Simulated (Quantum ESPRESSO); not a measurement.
# Zr (Im-3m) in Quantum ESPRESSO: a series of runs

The runs below take Zr through phonons, with WC, vdW-DF-cx.

All numbers are computed with Quantum ESPRESSO 7.5; they aren't measurements. Logs are shortened: lines on timing, memory, paths and dates and some standing lists are left out, and cuts for length are marked.

## (1) Starting point

It takes space group Im-3m (No. 229, cubic). The conventional cell has a = 3.620 Å, b = 3.620 Å, c = 3.620 Å, α = 90.00°, β = 90.00°, γ = 90.00°. Zr (site symmetry m-3m) is surrounded by 8 Zr at 3.14 Å.

This isn't the form of Zr at room conditions, which is hcp.

## (2) Phonons, WC

pw.in reads:

```
&CONTROL
  calculation = 'scf'
  prefix = 'pwscf'
  outdir = './tmp'
  pseudo_dir = './pseudo'
  tprnfor = .true.
  tstress = .true.
  disk_io = 'low'
/
&SYSTEM
  ibrav = 0
  nat = 1
  ntyp = 1
  ecutwfc = 45
  ecutrho = 360
  nbnd = 12
  input_dft = 'wc'
  occupations = 'smearing'
  smearing = 'mv'
  degauss = 0.01469973
/
&ELECTRONS
  conv_thr = 2d-10
  electron_maxstep = 120
  mixing_beta = 0.5
/
ATOMIC_SPECIES
Zr    91.2240 zr_pbe_v1.uspp.F.UPF
CELL_PARAMETERS angstrom
  -1.8100000000    1.8100000000    1.8100000000
   1.8100000000   -1.8100000000    1.8100000000
   1.8100000000    1.8100000000   -1.8100000000
ATOMIC_POSITIONS angstrom
Zr     0.0000000000    0.0000000000    0.0000000000
K_POINTS automatic
8 8 8 0 0 0
```

relax.in reads:

```
&CONTROL
  calculation = 'vc-relax'
  prefix = 'pwscf'
  outdir = './tmp'
  pseudo_dir = './pseudo'
  tprnfor = .true.
  tstress = .true.
  disk_io = 'low'
  nstep = 40
  forc_conv_thr = 0.0001
  etot_conv_thr = 1d-06
/
&SYSTEM
  ibrav = 0
  nat = 1
  ntyp = 1
  ecutwfc = 45
  ecutrho = 360
  nbnd = 12
  input_dft = 'wc'
  occupations = 'smearing'
  smearing = 'mv'
  degauss = 0.01469973
/
&ELECTRONS
  conv_thr = 2d-10
  electron_maxstep = 120
  mixing_beta = 0.5
/
&IONS
  ion_dynamics = 'bfgs'
/
&CELL
  cell_dynamics = 'bfgs'
  press = 0
  press_conv_thr = 0.2
/
ATOMIC_SPECIES
Zr    91.2240 zr_pbe_v1.uspp.F.UPF
CELL_PARAMETERS angstrom
  -1.8100000000    1.8100000000    1.8100000000
   1.8100000000   -1.8100000000    1.8100000000
   1.8100000000    1.8100000000   -1.8100000000
ATOMIC_POSITIONS angstrom
Zr     0.0000000000    0.0000000000    0.0000000000
K_POINTS automatic
8 8 8 0 0 0
```

scf2.in reads:

```
&CONTROL
  calculation = 'scf'
  prefix = 'pwscf'
  outdir = './tmp'
  pseudo_dir = './pseudo'
  tprnfor = .true.
  tstress = .true.
  disk_io = 'low'
/
&SYSTEM
  ibrav = 0
  nat = 1
  ntyp = 1
  ecutwfc = 45
  ecutrho = 360
  nbnd = 12
  input_dft = 'wc'
  occupations = 'smearing'
  smearing = 'mv'
  degauss = 0.01469973
/
&ELECTRONS
  conv_thr = 1d-13
  electron_maxstep = 120
  mixing_beta = 0.5
  startingpot = 'file'
  startingwfc = 'file'
/
ATOMIC_SPECIES
Zr    91.2240 zr_pbe_v1.uspp.F.UPF
CELL_PARAMETERS angstrom
  -1.7662052857    1.7662052857    1.7662052857
   1.7662052857   -1.7662052857    1.7662052857
   1.7662052857    1.7662052857   -1.7662052857
ATOMIC_POSITIONS angstrom
Zr     0.0000000000    0.0000000000    0.0000000000
K_POINTS automatic
8 8 8 0 0 0
```

ph.in reads:

```
phonons of Zr
&INPUTPH
  prefix = 'pwscf'
  outdir = './tmp'
  tr2_ph = 1d-18
  fildyn = 'dyn'
  niter_ph = 90
  alpha_mix(1) = 0.4
/
0.4330127019 0.4330127019 0.4330127019
```

Potentials or basis: GBRV 1.5 PBE.

The run is started by

```bash
$ OMP_NUM_THREADS=1 pw.x -in pw.in > pw.out
$ OMP_NUM_THREADS=1 pw.x -in relax.in > relax.out
$ OMP_NUM_THREADS=1 pw.x -in scf2.in > scf2.out
$ OMP_NUM_THREADS=1 ph.x -in ph.in > ph.out
```

pw.out:

```text
This program is part of the open-source Quantum ESPRESSO suite
     for quantum simulation of materials; please cite
         "P. Giannozzi et al., J. Phys.:Condens. Matter 21 395502 (2009);
         "P. Giannozzi et al., J. Phys.:Condens. Matter 29 465901 (2017);
         "P. Giannozzi et al., J. Chem. Phys. 152 154105 (2020);
     in publications or presentations arising from this work. More details at

     IMPORTANT: XC functional enforced from input :
     Exchange-correlation= WC
                           (   1   4  11   4   0   0   0)
     Any further DFT definition will be discarded
     Please, verify this is what you really want

     Message from routine setup:
     using ibrav=0 with symmetry is DISCOURAGED, use correct ibrav instead

     G-vector sticks info
     --------------------
     sticks:   dense  smooth     PW     G-vecs:    dense   smooth      PW
     Sum         941     471    173                18533     6531    1505

     Using Slab Decomposition

     bravais-lattice index     =            0
     lattice parameter (alat)  =       5.9243  a.u.
     unit-cell volume          =     160.0635 (a.u.)^3
     number of atoms/cell      =            1
     number of atomic types    =            1
     number of electrons       =        12.00
     number of Kohn-Sham states=           12
     kinetic-energy cutoff     =      45.0000  Ry
     charge density cutoff     =     360.0000  Ry
     scf convergence threshold =      2.0E-10
     mixing beta               =       0.5000
     number of iterations used =            8  plain     mixing
     Exchange-correlation= WC
                           (   1   4  11   4   0   0   0)

     celldm(1)=   5.924314  celldm(2)=   0.000000  celldm(3)=   0.000000
     celldm(4)=   0.000000  celldm(5)=   0.000000  celldm(6)=   0.000000

     crystal axes: (cart. coord. in units of alat)
               a(1) = (  -0.577350   0.577350   0.577350 )
               a(2) = (   0.577350  -0.577350   0.577350 )
               a(3) = (   0.577350   0.577350  -0.577350 )

     reciprocal axes: (cart. coord. in units 2 pi/alat)
               b(1) = ( -0.000000  0.866025  0.866025 )
               b(2) = (  0.866025 -0.000000  0.866025 )
               b(3) = (  0.866025  0.866025  0.000000 )

     PseudoPot. # 1 for Zr read from file:
     zr_pbe_v1.uspp.F.UPF
     Pseudo is Ultrasoft + core correction, Zval = 12.0
     Generated by new atomic code, or converted to UPF format
     Using radial grid of  887 points,  6 beta functions with:
                l(1) =   0
                l(2) =   0
                l(3) =   1
                l(4) =   1
                l(5) =   2
                l(6) =   2
     Q(r) pseudized with  6 coefficients,  rinner =    1.200   1.200   1.200
                                                       1.200   1.200

     atomic species   valence    mass     pseudopotential
     Zr               12.00    91.22400     Zr( 1.00)

     48 Sym. Ops., with inversion, found

   Cartesian axes

     site n.     atom                  positions (alat units)
         1        Zr     tau(   1) = (   0.0000000   0.0000000   0.0000000  )

     number of k points=    29  Marzari-Vanderbilt smearing, width (Ry)=  0.0147
                       cart. coord. in units 2pi/alat
        k(    1) = (   0.0000000   0.0000000   0.0000000), wk =   0.0039062
        k(    2) = (   0.1082532   0.1082532   0.0000000), wk =   0.0468750
        k(    3) = (   0.2165064   0.2165064   0.0000000), wk =   0.0468750
        k(    4) = (   0.3247595   0.3247595   0.0000000), wk =   0.0468750
        k(    5) = (  -0.4330127  -0.4330127   0.0000000), wk =   0.0234375
        k(    6) = (   0.2165064   0.1082532   0.1082532), wk =   0.0937500
[... 21 lines left out ...]
        k(   28) = (  -0.8660254  -0.1082532  -0.1082532), wk =   0.0468750
        k(   29) = (  -0.8660254  -0.8660254  -0.8660254), wk =   0.0039062

     Dense  grid:    18533 G-vectors     FFT dimensions: (  36,  36,  36)

     Smooth grid:     6531 G-vectors     FFT dimensions: (  25,  25,  25)

     Initial potential from superposition of free atoms

     starting charge      11.9979, renormalised to      12.0000

     negative rho (up, down):  5.985E-02 0.000E+00
     Starting wfcs are   13 randomized atomic wfcs

     Self-consistent Calculation

     iteration #  1     ecut=    45.00 Ry     beta= 0.50
     Davidson diagonalization with overlap
     ethr =  1.00E-02,  avg # of iterations =  3.3

     Threshold (ethr) on eigenvalues was too large:
     Diagonalizing with lowered threshold

     Davidson diagonalization with overlap
     ethr =  1.26E-04,  avg # of iterations =  2.4

     negative rho (up, down):  5.984E-02 0.000E+00

     total energy              =     -99.07195448 Ry
     estimated scf accuracy    <       0.01631689 Ry

     iteration #  2     ecut=    45.00 Ry     beta= 0.50
     Davidson diagonalization with overlap
     ethr =  1.36E-04,  avg # of iterations =  1.8

     negative rho (up, down):  6.013E-02 0.000E+00

     total energy              =     -99.07419525 Ry
     estimated scf accuracy    <       0.00046143 Ry

     iteration #  3     ecut=    45.00 Ry     beta= 0.50
     Davidson diagonalization with overlap
     ethr =  3.85E-06,  avg # of iterations =  2.8

     negative rho (up, down):  6.031E-02 0.000E+00

     total energy              =     -99.07427054 Ry
     estimated scf accuracy    <       0.00003882 Ry

     iteration #  4     ecut=    45.00 Ry     beta= 0.50
     Davidson diagonalization with overlap
     ethr =  3.23E-07,  avg # of iterations =  1.2

     negative rho (up, down):  6.028E-02 0.000E+00

     total energy              =     -99.07427241 Ry
     estimated scf accuracy    <       0.00000098 Ry

     iteration #  5     ecut=    45.00 Ry     beta= 0.50
     Davidson diagonalization with overlap
     ethr =  8.14E-09,  avg # of iterations =  2.1

     negative rho (up, down):  6.024E-02 0.000E+00

     total energy              =     -99.07427261 Ry
     estimated scf accuracy    <       0.00000005 Ry

     iteration #  6     ecut=    45.00 Ry     beta= 0.50
     Davidson diagonalization with overlap
     ethr =  4.34E-10,  avg # of iterations =  2.0

     negative rho (up, down):  6.025E-02 0.000E+00

     total energy              =     -99.07427262 Ry
     estimated scf accuracy    <          9.7E-10 Ry

     iteration #  7     ecut=    45.00 Ry     beta= 0.50
     Davidson diagonalization with overlap
     ethr =  8.06E-12,  avg # of iterations =  2.7

     negative rho (up, down):  6.024E-02 0.000E+00

     End of self-consistent calculation

          k = 0.0000 0.0000 0.0000 (   791 PWs)   bands (ev):

   -34.9516 -12.5179 -12.5179 -12.5179   8.1190  14.5492  14.5492  14.5492
    16.9876  16.9876  25.7729  25.7729

          k = 0.1083 0.1083 0.0000 (   825 PWs)   bands (ev):

   -34.9311 -12.6612 -12.5620 -12.5188   8.6265  14.2279  14.4025  15.0490
    16.5933  16.9933  26.1458  26.6866

          k = 0.2165 0.2165 0.0000 (   816 PWs)   bands (ev):

   -34.8811 -12.9946 -12.6670 -12.5212   9.8390  13.5657  13.8806  16.4595
    16.5483  17.1123  25.8215  26.9935

          k = 0.3248 0.3248 0.0000 (   814 PWs)   bands (ev):

   -34.8305 -13.3121 -12.7696 -12.5237  10.6581  13.0127  14.1890  16.9145
    17.4151  18.4203  24.1943  24.6790

          k =-0.4330-0.4330 0.0000 (   814 PWs)   bands (ev):

   -34.8094 -13.4396 -12.8114 -12.5247  10.7195  12.8066  15.0106  16.9607
    17.6222  19.6422  23.4043  23.4597

          k = 0.2165 0.1083 0.1083 (   819 PWs)   bands (ev):

   -34.8958 -12.8895 -12.6148 -12.5523   9.5202  13.8482  13.8608  16.0956
    16.2393  17.2398  26.8063  26.9713

          k = 0.3248 0.2165 0.1083 (   815 PWs)   bands (ev):

   -34.8454 -13.1772 -12.7432 -12.5675  10.7240  13.2111  13.5471  16.4387
    17.5107  17.9312  25.0737  26.1462

          k = 0.4330 0.3248 0.1083 (   816 PWs)   bands (ev):

   -34.8095 -13.3683 -12.8437 -12.5725  11.0857  12.9006  14.2060  16.8093
    17.7355  19.8040  23.3206  24.3466

          k = 0.4330 0.2165 0.2165 (   811 PWs)   bands (ev):

   -34.8096 -13.2724 -12.9059 -12.6149  11.6943  12.8088  13.4822  16.6734
    17.6170  20.0984  23.3085  25.3991

          k = 0.5413 0.3248 0.2165 (   817 PWs)   bands (ev):

   -34.7946 -13.2701 -13.0227 -12.6266  11.9079  12.8855  13.5179  16.9831
    17.6608  21.7045  21.9171  24.0951

          k = 0.2165 0.2165 0.2165 (   832 PWs)   bands (ev):

   -34.8580 -13.1257 -12.6327 -12.6327  10.6469  13.1894  13.1894  17.0375
    17.0375  17.9629  26.5135  27.4994

          k = 0.3248 0.3248 0.2165 (   813 PWs)   bands (ev):

   -34.8200 -13.2698 -12.8034 -12.6507  11.6483  12.8006  13.2610  17.2046
    17.5130  20.0589  23.7069  24.9860

          k = 0.4330 0.4330 0.2165 (   812 PWs)   bands (ev):

   -34.8042 -13.3056 -12.8973 -12.6582  11.6787  12.6786  14.0331  17.3136
    17.6803  21.1753  22.0579  24.3296

          k = 0.0000 0.0000 0.2165 (   827 PWs)   bands (ev):

   -34.9114 -12.7028 -12.6074 -12.6074   9.1087  14.4605  14.4605  15.0308
    15.5589  17.4912  27.1076  27.5107

          k = 0.4330 0.3248 0.3248 (   818 PWs)   bands (ev):

   -34.8020 -13.1989 -12.9596 -12.7391  12.3096  12.8611  13.2530  17.4982
    17.6697  21.4884  22.0673  24.1106

          k = 0.0000-0.1083 0.3248 (   819 PWs)   bands (ev):

   -34.8634 -12.9855 -12.7151 -12.6282  10.2667  13.8338  14.0147  15.3772
    16.2948  17.7649  25.9393  27.6326

          k = 0.0000-0.2165 0.4330 (   817 PWs)   bands (ev):

   -34.8149 -13.2799 -12.8203 -12.6238  11.0918  13.5148  13.5259  16.0379
    18.0184  18.2750  24.3155  25.9572

          k = 0.1083-0.1083 0.4330 (   813 PWs)   bands (ev):

   -34.8172 -13.1696 -12.8517 -12.6824  11.3190  12.9930  14.0939  15.5410
    17.4094  18.2379  24.8652  27.3339

          k =-0.8660-0.3248-0.3248 (   818 PWs)   bands (ev):

   -34.7947 -13.3988 -12.8632 -12.6214  11.1356  13.3240  13.9220  16.0137
    18.7202  19.5390  23.2294  25.0727

          k =-0.7578-0.2165-0.3248 (   811 PWs)   bands (ev):

   -34.7843 -13.3028 -12.9732 -12.6860  11.7631  12.9019  13.6627  16.0666
    18.0177  20.2729  23.1546  25.3877

          k =-0.6495-0.2165-0.2165 (   805 PWs)   bands (ev):

   -34.7716 -13.1832 -13.1832 -12.6947  12.5760  12.5760  12.9316  17.2993
    17.2993  21.9490  22.9735  22.9735

          k = 0.4330 0.4330 0.4330 (   820 PWs)   bands (ev):

   -34.7989 -12.9817 -12.9817 -12.9817  12.9312  12.9312  12.9312  17.7398
    17.7398  20.6377  23.7044  23.7044

          k = 0.0000 0.0000 0.4330 (   827 PWs)   bands (ev):

   -34.8204 -13.0127 -12.8292 -12.8292  11.1939  13.2344  14.9042  14.9042
    16.3628  17.9112  25.7658  28.7796

          k = 0.0000-0.1083 0.5413 (   813 PWs)   bands (ev):

   -34.7771 -13.2025 -12.9405 -12.8570  11.7873  12.4053  14.9134  15.4774
    17.9817  18.4139  24.9681  26.4480

          k =-0.8660-0.2165-0.2165 (   812 PWs)   bands (ev):

   -34.7590 -13.2989 -12.9859 -12.8479  11.6848  12.4187  14.8020  15.4149
    19.3005  20.0585  22.7158  24.8236

          k =-0.7578-0.1083-0.2165 (   813 PWs)   bands (ev):

   -34.7485 -13.2237 -13.0948 -12.8852  11.8445  11.9120  14.7477  16.8138
    18.1038  20.6364  23.0071  23.9729

          k = 0.0000-0.0000 0.6495 (   812 PWs)   bands (ev):

   -34.7389 -13.1475 -13.0577 -13.0577  11.5774  11.6090  16.6050  16.6050
    18.0756  18.8120  24.2480  24.2480

          k =-0.8660-0.1083-0.1083 (   818 PWs)   bands (ev):

   -34.7231 -13.1968 -13.1053 -13.0659  11.2899  11.3693  17.0092  17.0860
    19.0754  20.6275  21.8587  22.6602

          k =-0.8660-0.8660-0.8660 (   856 PWs)   bands (ev):

   -34.7081 -13.1539 -13.1539 -13.1539  10.9971  10.9971  18.9856  18.9856
    18.9856  20.7146  20.7146  20.7146

     the Fermi energy is    13.4517 ev

!    total energy              =     -99.07427262 Ry
     estimated scf accuracy    <          9.5E-11 Ry
     smearing contrib. (-TS)   =      -0.00017691 Ry
     internal energy E=F+TS    =     -99.07409572 Ry

     The total energy is F=E-TS. E is the sum of the following terms:
     one-electron contribution =     -18.54962936 Ry
     hartree contribution      =      13.75491109 Ry
     xc contribution           =     -17.67299222 Ry
     ewald contribution        =     -76.60638524 Ry

     convergence has been achieved in   7 iterations

     negative rho (up, down):  6.024E-02 0.000E+00

     Forces acting on atoms (cartesian axes, Ry/au):

     atom    1 type  1   force =     0.00000000    0.00000000    0.00000000

     Total force =     0.000000     Total SCF correction =     0.000000

     Computing stress (Cartesian axis) and pressure

     negative rho (up, down):  6.024E-02 0.000E+00
          total   stress  (Ry/bohr**3)                   (kbar)     P=      -63.24
  -0.00042993   0.00000000   0.00000000          -63.24        0.00        0.00
   0.00000000  -0.00042993  -0.00000000            0.00      -63.24       -0.00
   0.00000000  -0.00000000  -0.00042993            0.00       -0.00      -63.24

=------------------------------------------------------------------------------=
   JOB DONE.
=------------------------------------------------------------------------------=
```

It took 69 s on 1 thread of Arm Neoverse V1, shared host; peak memory 0.09 GiB.

Results:

| Item | Value |
| --- | --- |
| Free energy | -1348.0091 eV |
| Relaxed volume | 22.04 Å³/atom |
| Relaxed cell | a = 3.059 Å, b = 3.059 Å, c = 3.059 Å, α = 109.47°, β = 109.47°, γ = 109.47° |
| Space group after relaxing (to 0.05 Å) | Im-3m (No. 229) |
| Pressure after relaxing | 0.0 GPa |
| Band gap on the k mesh | none (metal or under the smearing width) |
| Highest phonon frequency at the q point run | -32 cm⁻¹ |
| Most unstable mode | 32i cm⁻¹ |

The path:
| step | energy change (eV) | largest force (eV/Å) | pressure (GPa) | volume (Å³) |
| --- | --- | --- | --- | --- |
| 1 | 0.0000 | 0.0000 | -6.32 | 23.72 |
| 2 | -0.0239 | 0.0000 | -3.73 | 22.96 |
| 3 | -0.0349 | 0.0000 | 0.37 | 21.96 |
| 4 | -0.0350 | 0.0000 | -0.01 | 22.04 |
| 5 | -0.0350 | 0.0000 | 0.00 | 22.04 |

Final structure:
```
CELL_PARAMETERS angstrom
-1.76621 1.76621 1.76621
1.76621 -1.76621 1.76621
1.76621 1.76621 -1.76621
ATOMIC_POSITIONS crystal
Zr 0.00000 0.00000 0.00000
```

Levels at points of the mesh, in eV from the Fermi level:
```
              k point  band 3  band 4  band 5  band 6  band 7  band 8  band 9  band 10
   (0.00, 0.00, 0.00)  -25.73  -25.73   -5.46    1.12    1.12    1.12    3.76     3.76
  (0.00, 0.00, -0.50)  -26.10  -25.74   -2.96   -0.80    1.85    3.77    4.49     6.74
(-0.50, -0.50, -0.50)  -26.52  -26.52   -2.79   -2.79    6.00    6.00    6.00     7.81
```

Phonon frequencies in cm⁻¹ (negative: imaginary):
| q point | frequencies |
| --- | --- |
| (0.250, 0.250, 0.250) | -32 -32 -32 |

Phonon modes at q = (0.250, 0.250, 0.250) in reciprocal lattice units:
| mode | symmetry | cm⁻¹ |
| --- | --- | --- |
| 1 | T_2 | -32 |
| 2 | T_2 | -32 |
| 3 | T_2 | -32 |

Caveat: the mesh is thin for the phonons of a metal; the potentials were made for another functional, which shifts forces and pressure; some modes are imaginary.

(Part 1 of 2 ends here.)
